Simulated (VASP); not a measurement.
# CdCl2 (R-3m) in VASP: notebook

The runs below take CdCl2 through single point, with RPBE, BEEF-vdW.

Program: VASP 6.6.1. These are calculated values, not measurements. Logs are shortened: lines on timing, memory, paths and dates and some standing lists are left out, and cuts for length are marked.

### 1 The structure

It takes space group R-3m (No. 166, trigonal). The conventional cell has a = 3.850 Å, b = 3.850 Å, c = 17.460 Å, α = 90.00°, β = 90.00°, γ = 120.00°. Cd (site symmetry -3m) is surrounded by 6 Cl at 2.66 Å. Cl (site symmetry 3m) is surrounded by 3 Cd at 2.66 Å.

### 2 Single point, RPBE

File INCAR:

```
PREC = Accurate
ENCUT = 520
EDIFF = 1E-7
ISMEAR = 0
SIGMA = 0.02
LREAL = F
LASPH = T
NELM = 100
ALGO = Normal
ISIF = 2
LWAVE = F
LCHARG = T
GGA = RP
LELF = T
LVHAR = T
```

File KPOINTS:

```
Automatic mesh
0
Gamma
  8 8 8
```

File POSCAR:

```
CdCl2
1.0
    1.9250000000      1.1113992682      5.8200000000
   -1.9250000000      1.1113992682      5.8200000000
    0.0000000000     -2.2227985364      5.8200000000
Cd Cl
1 2
Direct
    0.0000000000      0.0000000000      0.0000000000
    0.7500000000      0.7500000000      0.7500000000
    0.2500000000      0.2500000000      0.2500000000
```

Potentials or basis: VASP PAW PBE potentials, release 64 (Cd, Cl).

Run with:

```
> cat potpaw_PBE.64/Cd/POTCAR potpaw_PBE.64/Cl/POTCAR > POTCAR
> mpirun -np 1 vasp_std > vasp.out
```

OUTCAR:

```text
PREC = Accurate
   ENCUT = 520
   EDIFF = 1E-7
   ISMEAR = 0
   LREAL = F
   LASPH = T
   NELM = 100
   ISIF = 2
   GGA = RP

 ion  position               nearest neighbor table
   1  0.000  0.000  0.000-   2 2.66   2 2.66   3 2.66   3 2.66   2 2.66   3 2.66
   2  0.750  0.750  0.750-   1 2.66   1 2.66   1 2.66
   3  0.250  0.250  0.250-   1 2.66   1 2.66   1 2.66

  LATTYP: Found a trigonal (rhomboedric) cell.
 ALAT       =     6.2300267522
 COS(alpha) =     0.8090535273

  Lattice vectors:

 A1 = (   1.9250000000,   1.1113992682,   5.8200000000)
 A2 = (  -1.9250000000,   1.1113992682,   5.8200000000)
 A3 = (   0.0000000000,  -2.2227985364,   5.8200000000)

Analysis of symmetry for initial positions (statically):
=====================================================================
 Subroutine PRICEL returns:
 Original cell was already a primitive cell.

 Routine SETGRP: Setting up the symmetry group for a
 trigonal (rhombohedral) supercell.

 Subroutine GETGRP returns: Found 12 space group operations
 (whereof 12 operations were pure point group operations)
 out of a pool of 12 trial point group operations.

The static configuration has the point symmetry D_3d.

Analysis of symmetry for dynamics (positions and initial velocities):
=====================================================================
 Subroutine PRICEL returns:
 Original cell was already a primitive cell.

 Routine SETGRP: Setting up the symmetry group for a
 trigonal (rhombohedral) supercell.

 Subroutine GETGRP returns: Found 12 space group operations
 (whereof 12 operations were pure point group operations)
 out of a pool of 12 trial point group operations.

The dynamic configuration has the point symmetry D_3d.

 Subroutine INISYM returns: Found 12 space group operations
 (whereof 12 operations are pure point group operations),
 and found     1 'primitive' translations

----------------------------------------------------------------------------------------

                                     Primitive cell

  volume of cell :      74.7094

  direct lattice vectors                    reciprocal lattice vectors
     1.925000000  1.111399268  5.820000000     0.259740260  0.149961109  0.057273769
    -1.925000000  1.111399268  5.820000000    -0.259740260  0.149961109  0.057273769
     0.000000000 -2.222798536  5.820000000     0.000000000 -0.299922218  0.057273769

  length of vectors
     6.230026752  6.230026752  6.230026752     0.305341811  0.305341811  0.305341811

  position of ions in fractional coordinates (direct lattice)
     0.000000000  0.000000000  0.000000000
     0.750000000  0.750000000  0.750000000
     0.250000000  0.250000000  0.250000000

  ion indices of the primitive-cell ions
   primitive index   ion index
                 1           1
                 2           2
                 3           3

----------------------------------------------------------------------------------------

 KPOINTS: Automatic mesh

Automatic generation of k-mesh.
 Grid dimensions read from file:
 generate k-points for:    8    8    8

 Generating k-lattice:

  Cartesian coordinates                     Fractional coordinates (reciprocal lattice)
     0.032467532  0.018745139  0.007159221     0.125000000  0.000000000  0.000000000
    -0.032467532  0.018745139  0.007159221     0.000000000  0.125000000  0.000000000
     0.000000000 -0.037490277  0.007159221     0.000000000  0.000000000  0.125000000

  Length of vectors
     0.038167726  0.038167726  0.038167726

  Shift w.r.t. Gamma in fractional coordinates (k-lattice)
     0.000000000  0.000000000  0.000000000

 Subroutine IBZKPT returns following result:
 ===========================================

 Found     65 irreducible k-points:

 Following reciprocal coordinates:
            Coordinates               Weight
  0.000000  0.000000  0.000000      1.000000
  0.125000 -0.000000  0.000000      6.000000
  0.250000 -0.000000  0.000000      6.000000
  0.375000 -0.000000  0.000000      6.000000
  0.500000 -0.000000  0.000000      3.000000
  0.125000  0.125000  0.000000      6.000000
[... 16 lines left out ...]
  0.250000  0.125000  0.125000      6.000000
  0.375000  0.125000  0.125000      6.000000
 [... further k-points ...]
   k-points           NKPTS =     65   k-points in BZ     NKDIM =     65   number of bands    NBANDS=     17
   number of dos      NEDOS =    301   number of ions     NIONS =      3
   total plane-waves  NPLWV = 110592
   dimension x,y,z NGX =    48 NGY =   48 NGZ =   48
   dimension x,y,z NGXF=    96 NGYF=   96 NGZF=   96
   ions per type =               1   2
   NGX,Y,Z   is equivalent  to a cutoff of  12.81, 12.81, 12.81 a.u.
   NGXF,Y,Z  is equivalent  to a cutoff of  25.62, 25.62, 25.62 a.u.
 SYSTEM =  unknown system
   PREC   = accura    normal or accurate (medium, high low for compatibility)
   ISTART =      0    job   : 0-new  1-cont  2-samecut
   ICHARG =      2    charge: 1-file 2-atom 10-const
   ISPIN  =      1    spin polarized calculation?
   LNONCOLLINEAR =      F non collinear calculations
   LSORBIT =      F    spin-orbit coupling
   LASPH  =      T    aspherical Exc in radial PAW
   ENCUT  =  520.0 eV  38.22 Ry    6.18 a.u.  11.58 11.58 11.58*2*pi/ulx,y,z
   NELM   =    100;   NELMIN=  2; NELMDL= -5     # of ELM steps
   EDIFF  = 0.1E-06   stopping-criterion for ELM
   LREAL  =      F    real-space projection
   EDIFFG = 0.1E-05   stopping-criterion for IOM
   NSW    =      0    number of steps for IOM
   IBRION =     -1    ionic relax: 0-MD 1-quasi-New 2-CG
   NFREE  =      0    steps in history (QN), initial steepest desc. (CG)
   ISIF   =      2    stress and relaxation
   ISYM   =      2    0-nonsym 1-usesym 2-fastsym
   POTIM  = 0.5000    time-step for ionic-motion
   TEBEG  =    0.0;   TEEND  =   0.0 temperature during run
   PSTRESS=    0.0 pullay stress
   NELECT =      26.0000    total number of electrons
   NUPDOWN=      -1.0000    fix difference up-down
   EMIN   =  10.00;   EMAX   =-10.00  energy-range for DOS
   EFERMI =   0.00;   METHOD = LEGACY
   ISMEAR =     0;   SIGMA  =   0.02  broadening in eV -4-tet -1-fermi 0-gaus
   EFERMI_NEDOS =   21; number of points for ismear=-14 and -15
   IALGO  =     38    algorithm
   IMIX   =      4    mixing-type and parameters
     AMIX     =   0.40;   BMIX     =  1.00
     AMIX_MAG =   1.60;   BMIX_MAG =  1.00
  volume/ion in A,a.u.               =      24.90       168.05
  Fermi-wavevector in a.u.,A,eV,Ry     =   1.151527  2.176071 18.041532  1.326015
  Thomas-Fermi vector in A             =   2.288184
   LORBIT       =      0    0 simple, 1 ext, 2 COOP (PROOUT), +10 PAW based schemes
   GGA     = RP    functional components
   LHFCALC =     F    Hartree Fock is set to
   AEXX    =    0.0000 exact exchange contribution
   IVDW    =     0    specifies the selected vdW correction
   LEPSILON=     F    determine dielectric tensor
   LRPA    =     F    only Hartree local field effects (RPA)
 non-spin polarized calculation
 Gauss-broadening in eV      SIGMA  =   0.02
  energy-cutoff  :      520.00
  volume of cell :       74.71
 maximum number of plane-waves:      2028
 NGX is ok and might be reduce to    48
   NGX = 23   NGY = 23   NGZ = 23

 number of electron      25.9999998 magnetization

 Free energy of the ion-electron system (eV)
  ---------------------------------------------------
  ext. energy  EPLUGINS =         0.00000000
  ---------------------------------------------------
  free energy    TOTEN  =        -6.80911503 eV

  energy without entropy =       -6.80911503  energy(sigma->0) =       -6.80911503

 E-fermi :  -0.0855     XC(G=0):  -8.5635

 val. band max:       -0.1765140705   @ k =   0.5000   0.5000   0.0000
 cond. band min:       3.4444582687   @ k =   0.0000   0.0000   0.0000
 fundamental gap:      3.6209723392
 Fermi energy:        -0.0855332553

 k-point     1 :       0.0000    0.0000    0.0000
  band No.  band energies     occupation
      1     -13.9067      2.00000
      2     -13.1972      2.00000
      3      -6.7073      2.00000
      4      -6.7073      2.00000
      5      -6.5534      2.00000
      6      -6.3108      2.00000
[... 9 lines left out ...]
     16       9.0426      0.00000
     17       9.0426      0.00000

 k-point     2 :       0.1250   -0.0000    0.0000
  band No.  band energies     occupation
      1     -13.8393      2.00000
      2     -13.2036      2.00000
      3      -6.6788      2.00000
      4      -6.6599      2.00000
      5      -6.5114      2.00000
      6      -6.3241      2.00000
[... 9 lines left out ...]
     16       8.3978      0.00000
     17       9.2704      0.00000

 k-point     3 :       0.2500   -0.0000    0.0000
  band No.  band energies     occupation
      1     -13.6671      2.00000
      2     -13.2209      2.00000
      3      -6.6278      2.00000
      4      -6.5717      2.00000
      5      -6.3907      2.00000
      6      -6.3502      2.00000
[... 9 lines left out ...]
     16       8.2900      0.00000
     17       9.7144      0.00000

 k-point     4 :       0.3750   -0.0000    0.0000
  band No.  band energies     occupation
      1     -13.4731      2.00000
      2     -13.2478      2.00000
      3      -6.6098      2.00000
      4      -6.5441      2.00000
      5      -6.3612      2.00000
      6      -6.2322      2.00000
[... 9 lines left out ...]
     16       9.0941      0.00000
     17      10.0088      0.00000
[... 343 lines left out ...]
      1     -13.8877      2.00000
      2     -13.2218      2.00000
      3      -6.7067      2.00000
      4      -6.7067      2.00000
      5      -6.5454      2.00000
      6      -6.3107      2.00000
[... 9 lines left out ...]
     16       9.0831      0.00000
     17       9.0831      0.00000

 k-point    23 :       0.2500    0.1250    0.1250
  band No.  band energies     occupation
      1     -13.8101      2.00000
      2     -13.2397      2.00000
      3      -6.6778      2.00000
      4      -6.6657      2.00000
      5      -6.4983      2.00000
      6      -6.3241      2.00000
[... 9 lines left out ...]
     16       8.5646      0.00000
     17       9.2868      0.00000

 k-point    24 :       0.3750    0.1250    0.1250
  band No.  band energies     occupation
      1     -13.6359      2.00000
      2     -13.2559      2.00000
      3      -6.6266      2.00000
      4      -6.5863      2.00000
      5      -6.3806      2.00000
      6      -6.3540      2.00000
[... 9 lines left out ...]
     16       8.4218      0.00000
     17       9.7193      0.00000

 [... further k-points ...]

------------------------ aborting loop because EDIFF is reached ----------------------------------------

  FORCE on cell =-STRESS in cart. coord.  units (eV):
  Direction    XX          YY          ZZ          XY          YZ          ZX
  --------------------------------------------------------------------------------------
  -------------------------------------------------------------------------------------
  Total        1.9342255      1.9342255      1.7742813      0.0000000      0.0000000      0.0000000
  in kB       41.4803700     41.4803700     38.0502906      0.0000000      0.0000000      0.0000000
  external PRESSURE =      40.3370102 kB  Pullay stress =       0.0000000 kB

 VOLUME and BASIS-vectors are now :
 -----------------------------------------------------------------------------
  energy-cutoff  :      520.00
  volume of cell :       74.71
      direct lattice vectors                 reciprocal lattice vectors
     1.925000000  1.111399268  5.820000000     0.259740260  0.149961109  0.057273769
    -1.925000000  1.111399268  5.820000000    -0.259740260  0.149961109  0.057273769
     0.000000000 -2.222798536  5.820000000     0.000000000 -0.299922218  0.057273769

 POSITION                                       TOTAL-FORCE (eV/Angst)
 -----------------------------------------------------------------------------------
      0.00000      0.00000      0.00000         0.000000      0.000000     -0.000000
      0.00000      0.00000     13.09500        -0.000000     -0.000000      0.061549
      0.00000      0.00000      4.36500        -0.000000     -0.000000     -0.061549
 -----------------------------------------------------------------------------------
    total drift:                               -0.000000      0.000000      0.000000

  FREE ENERGIE OF THE ION-ELECTRON SYSTEM (eV)
  ---------------------------------------------------
  free  energy   TOTEN  =        -6.8091150349 eV

  energy  without entropy=       -6.8091150349  energy(sigma->0) =       -6.80911503
```

Run time: 3.1 min. Hardware: 1 thread of Intel Xeon Platinum 8259CL at 2.50GHz (Skylake/Cascade Lake), shared host; peak memory 0.35 GiB.

Results:

- Free energy: -6.8091 eV
- Pressure: 4.0 GPa
- Largest force: 0.062 eV/Å
- Band gap on the k mesh: 3.62 eV, indirect (least direct gap 3.82 eV)

Forces in eV/Å, atoms in the order of the input:
```
Cd   0.000  0.000  0.000
Cl   0.000  0.000  0.062
Cl   0.000  0.000 -0.062
```

Caveat: the PAW data sets were made with another functional, which shifts forces and pressure a little; the cell's inner coordinates are idealised or old, which leaves forces on the atoms.

### 3 Single point, RPBE

File run.py:

```python
from ase import Atoms
from ase.calculators.vasp import Vasp
from ase.dft.bandgap import bandgap

atoms = Atoms(
    ['Cd', 'Cl', 'Cl'],
    cell=[[1.925, 1.1113992682, 5.82], [-1.925, 1.1113992682, 5.82], [0.0, -2.2227985364, 5.82]],
    scaled_positions=[[0.0, 0.0, 0.0], [0.75, 0.75, 0.75], [0.25, 0.25, 0.25]],
    pbc=True,
)
calc = Vasp(
    directory='calc',
    xc='rpbe',
    pp='PBE',
    setups='materialsproject',
    prec='Accurate',
    encut=520,
    ediff=1e-07,
    ismear=0,
    sigma=0.02,
    lreal=False,
    lasph=True,
    nelm=60,
    algo='Fast',
    isif=2,
    lwave=False,
    lcharg=False,
    kpts=[8, 8, 8],
    gamma=True,
)
atoms.calc = calc

print('energy (eV):', atoms.get_potential_energy())
print('free energy (eV):', atoms.get_potential_energy(force_consistent=True))
print('forces (eV/A):')
print(atoms.get_forces())
print('stress (eV/A^3, Voigt):', atoms.get_stress())
print('Fermi level (eV):', calc.get_fermi_level())
gap, top, bottom = bandgap(calc)
print('band gap (eV):', gap, 'from (spin, k, band)', top, 'to', bottom)
```

Potentials or basis: VASP PAW PBE potentials, release 64 (Cd, Cl).

Run with:

```
> python run.py
```

What it wrote:

```text
energy (eV): -6.80911507
free energy (eV): -6.80911507
forces (eV/A):
[[ 0.          0.          0.        ]
 [ 0.          0.          0.06075324]
 [ 0.          0.         -0.06075324]]
stress (eV/A^3, Voigt): [-0.02588055 -0.02588055 -0.0237383  -0.          0.         -0.        ]
Fermi level (eV): -0.08399524
band gap (eV): 3.6210000000000004 from (spin, k, band) (0, np.int64(20), np.int64(12)) to (0, np.int64(0), np.int64(13))
```

OUTCAR:

```text
ENCUT = 520.000000
   EDIFF = 1.00e-07
   GGA = RP
   PREC = Accurate
   ISIF = 2
   ISMEAR = 0
   NELM = 60
   LASPH = .TRUE.
   LREAL = .FALSE.

 ion  position               nearest neighbor table
   1  0.000  0.000  0.000-   2 2.66   2 2.66   3 2.66   3 2.66   2 2.66   3 2.66
   2  0.750  0.750  0.750-   1 2.66   1 2.66   1 2.66
   3  0.250  0.250  0.250-   1 2.66   1 2.66   1 2.66

  LATTYP: Found a trigonal (rhomboedric) cell.
 ALAT       =     6.2300267522
 COS(alpha) =     0.8090535273

  Lattice vectors:

 A1 = (   1.9250000000,   1.1113992682,   5.8200000000)
 A2 = (  -1.9250000000,   1.1113992682,   5.8200000000)
 A3 = (   0.0000000000,  -2.2227985364,   5.8200000000)

Analysis of symmetry for initial positions (statically):
=====================================================================
 Subroutine PRICEL returns:
 Original cell was already a primitive cell.

 Routine SETGRP: Setting up the symmetry group for a
 trigonal (rhombohedral) supercell.

 Subroutine GETGRP returns: Found 12 space group operations
 (whereof 12 operations were pure point group operations)
 out of a pool of 12 trial point group operations.

[... 168 lines left out ...]

 val. band max:       -0.1765253315   @ k =   0.5000   0.5000   0.0000
 cond. band min:       3.4444599740   @ k =   0.0000   0.0000   0.0000
 fundamental gap:      3.6209853056
 Fermi energy:        -0.0839952351

 k-point     1 :       0.0000    0.0000    0.0000
  band No.  band energies     occupation
      1     -13.9068      2.00000
      2     -13.1973      2.00000
      3      -6.7072      2.00000
      4      -6.7072      2.00000
      5      -6.5534      2.00000
      6      -6.3108      2.00000
[... 457 lines left out ...]
      4      -6.5863      2.00000
      5      -6.3806      2.00000
      6      -6.3540      2.00000
[... 9 lines left out ...]
     16       8.4218      0.00000
     17       9.7285      0.00000

 [... further k-points ...]

------------------------ aborting loop because EDIFF is reached ----------------------------------------

  FORCE on cell =-STRESS in cart. coord.  units (eV):
  Direction    XX          YY          ZZ          XY          YZ          ZX
  --------------------------------------------------------------------------------------
  -------------------------------------------------------------------------------------
  Total        1.9335191      1.9335191      1.7734728      0.0000000      0.0000000     -0.0000000
  in kB       41.4652190     41.4652190     38.0329530      0.0000000      0.0000000     -0.0000000
  external PRESSURE =      40.3211304 kB  Pullay stress =       0.0000000 kB

 VOLUME and BASIS-vectors are now :
 -----------------------------------------------------------------------------
  energy-cutoff  :      520.00
  volume of cell :       74.71
      direct lattice vectors                 reciprocal lattice vectors
     1.925000000  1.111399268  5.820000000     0.259740260  0.149961109  0.057273769
    -1.925000000  1.111399268  5.820000000    -0.259740260  0.149961109  0.057273769
     0.000000000 -2.222798536  5.820000000     0.000000000 -0.299922218  0.057273769

 POSITION                                       TOTAL-FORCE (eV/Angst)
 -----------------------------------------------------------------------------------
      0.00000      0.00000      0.00000         0.000000      0.000000      0.000000
      0.00000      0.00000     13.09500         0.000000      0.000000      0.060753
      0.00000      0.00000      4.36500         0.000000      0.000000     -0.060753
 -----------------------------------------------------------------------------------
    total drift:                               -0.000000      0.000000      0.000000

  FREE ENERGIE OF THE ION-ELECTRON SYSTEM (eV)
  ---------------------------------------------------
  free  energy   TOTEN  =        -6.8091150725 eV

  energy  without entropy=       -6.8091150725  energy(sigma->0) =       -6.80911507
```

INCAR:

```text
ENCUT = 520.000000
SIGMA = 0.020000
EDIFF = 1.00e-07
ALGO = Fast
GGA = RP
PREC = Accurate
ISIF = 2
ISMEAR = 0
NELM = 60
LASPH = .TRUE.
LCHARG = .FALSE.
LWAVE = .FALSE.
LREAL = .FALSE.
```

It took 5.2 min on 1 thread of Intel Xeon Platinum 8259CL at 2.50GHz (Skylake/Cascade Lake), shared host; peak memory 0.35 GiB.

What came out:

- Free energy: -6.8091 eV
- Pressure: 4.0 GPa
- Largest force: 0.061 eV/Å
- Band gap on the k mesh: 3.62 eV, indirect (least direct gap 3.82 eV)

Forces in eV/Å, atoms in the order of the input:
```
Cd   0.000  0.000  0.000
Cl   0.000  0.000  0.061
Cl   0.000  0.000 -0.061
```

Levels at points of the mesh, in eV from the valence-band top:
| k point | band 10 | band 11 | band 12 | band 13 | band 14 | band 15 | band 16 | band 17 |
| --- | --- | --- | --- | --- | --- | --- | --- | --- |
| (0.00, 0.00, 0.00) | -0.61 | -0.22 | -0.22 | -0.20 | 3.62 | 6.42 | 9.22 | 9.22 |
| (0.50, 0.00, 0.00) | -1.53 | -1.38 | -0.67 | -0.36 | 5.06 | 7.60 | 9.33 | 10.03 |
| (0.50, 0.50, 0.00) | -1.59 | -1.13 | -0.09 | 0.00 | 4.53 | 6.80 | 9.14 | 9.65 |
| (0.50, 0.50, 0.50) | -0.75 | -0.75 | -0.10 | -0.10 | 4.68 | 6.49 | 9.53 | 9.53 |

Caveat: the PAW data sets were made with another functional, which shifts forces and pressure a little; the cell's inner coordinates are idealised or old, which leaves forces on the atoms. As with any semilocal functional, this RPBE gap is likely too small.

[end of part 1 of 2]
